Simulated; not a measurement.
## Response of HfRh3 to small distortions

```
Hf Rh
1.0
     3.91100    0.00000    0.00000
     0.00000    3.91100    0.00000
     0.00000    0.00000    3.91100
Hf Rh
1 3
Direct
  0.00000 0.00000 0.00000
  0.00000 0.50000 0.50000
  0.50000 0.00000 0.50000
  0.50000 0.50000 0.00000
```

Atom numbers follow the list: Hf1, Rh2, Rh3, Rh4.

The cell comes from COD entry 1537856, which wasn't checked; take it as a given geometry.

Spin polarisation is left out, and whether a magnetic state lies lower isn't shown here.

Spin–orbit coupling is left out, though it moves levels of the heavy atoms by tenths of an eV or more.

Computed with DFT, PBEsol, all-electron LAPW, scalar-relativistic.

The runs use a Γ-centred 9×9×9 k mesh, Fermi–Dirac smearing of 0.05 eV, basis error target 0.5 meV/atom, no spin polarisation.

The unchanged cell is at -2.99 GPa.

In a metal, stresses and small energies carry noise from the k mesh.

x, y and z are the Cartesian axes of the cell as listed; fractional coordinates follow a strain, and an engineering shear is twice the off-diagonal strain component.

Task: With this change (equal xy, yz and zx engineering shear strains of -2 %), what becomes of the energy and stress?

Result: Energy change +9 meV/atom; stress change (xx, yy, zz, yz, xz, xy) 0.33, 0.33, 0.33, 3.20, 3.20, 3.20 GPa, compression positive.

Task: With this change (equal xy, yz and zx engineering shear strains of -1 %), what becomes of the energy and stress?

Result: Energy change +2 meV/atom; stress change (xx, yy, zz, yz, xz, xy) 0.08, 0.08, 0.08, 1.61, 1.61, 1.61 GPa, compression positive.

Task: With this change (equal xy, yz and zx engineering shear strains of +1 %), what becomes of the energy and stress?

Result: Energy change +2 meV/atom; stress change (xx, yy, zz, yz, xz, xy) 0.08, 0.08, 0.08, -1.63, -1.63, -1.63 GPa, compression positive.

Task: With this change (equal xy, yz and zx engineering shear strains of +2 %), what becomes of the energy and stress?

Result: Energy change +9 meV/atom; stress change (xx, yy, zz, yz, xz, xy) 0.34, 0.34, 0.34, -3.26, -3.26, -3.26 GPa, compression positive.

Cost: 5 timed runs behind this (inputs of 4 atoms) needed 90 s to 3.6 min of wall time each (median 95 s), on one thread of Arm Neoverse V1 or Intel Xeon 6975P-C (Granite Rapids). Launch command: `dft run input.yaml --threads 1 --pin off --max-ram 4096MiB --backend cpu --events-out ev --progress --plain --runs-dir out`. The hosts were shared, and the program was a development build.
